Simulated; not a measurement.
The system is Na3Bi.

```
Bi Na
1.0
     5.44800    0.00000    0.00000
    -2.72400    4.71811    0.00000
     0.00000    0.00000    9.65500
Bi Na
2 6
Direct
  0.66667 0.33333 0.75000
  0.33333 0.66667 0.25000
  0.66667 0.33333 0.41700
  0.33333 0.66667 0.91700
  0.66667 0.33333 0.08300
  0.33333 0.66667 0.58300
  0.00000 0.00000 0.75000
  0.00000 0.00000 0.25000
```

- Program: an electronic-structure code
- Task: relaxation of cell and atoms
- Functional: revPBE
- Potentials or basis: built-in PAW
- Cutoff: 420 eV (not typed: the program's choice for these potentials)
- k mesh: 5 × 5 × 3
- Occupations: fermi-dirac, width 0.05 eV
- Spin: no spin polarisation

At the start: volume 31.02 Å³/atom.

Q: How do energy, volume and symmetry change on relaxing?

A: It ends after 5 steps and the volume is 33.12 Å³/atom (+6.8 %); space group P6_3/mmc (No. 194, to 0.05 Å).

The path:
| step | energy change (eV) | largest force (eV/Å) | volume (Å³) |
| --- | --- | --- | --- |
| 1 | 0.0000 | 0.0105 | 248.17 |
| 2 | -0.0435 | 0.0298 | 256.72 |
| 3 | -0.0569 | 0.0004 | 264.23 |
| 4 | -0.0569 | 0.0011 | 264.98 |
| 5 | -0.0577 | 0.0011 | 264.98 |

Final structure:
```xyz
8
Lattice="5.5610 0.0000 0.0000 -2.7805 4.8159 0.0000 0.0000 0.0000 9.8943" Properties=species:S:1:pos:R:3 pbc="T T T"
Bi    2.7805    1.6053    7.4208
Bi    0.0000    3.2106    2.4736
Na    2.7805    1.6053    4.1355
Na    0.0000    3.2106    9.0827
Na    2.7805    1.6053    0.8117
Na    0.0000    3.2106    5.7588
Na    0.0000    0.0000    7.4208
Na    0.0000    0.0000    2.4736
```

Caveat: the plane-wave basis is chosen anew once the cell has moved, so the energies of steps on either side of that aren't comparable; the PAW data sets come from PBE, with cores solved anew for the run's functional, which leaves a small shift of forces and pressure.

The revPBE cell relaxation behind this (8 atoms in its input) took 10 s (wall time) on 4 threads of AMD EPYC 7R43 (Zen 3), with a peak memory of 0.71 GiB. Launch command: `dft run input.yaml --threads 4 --pin off --max-ram 11264MiB --backend cpu --events-out ev --progress --plain --runs-dir out`. The host was shared, so the time is rough. The program was a development build.
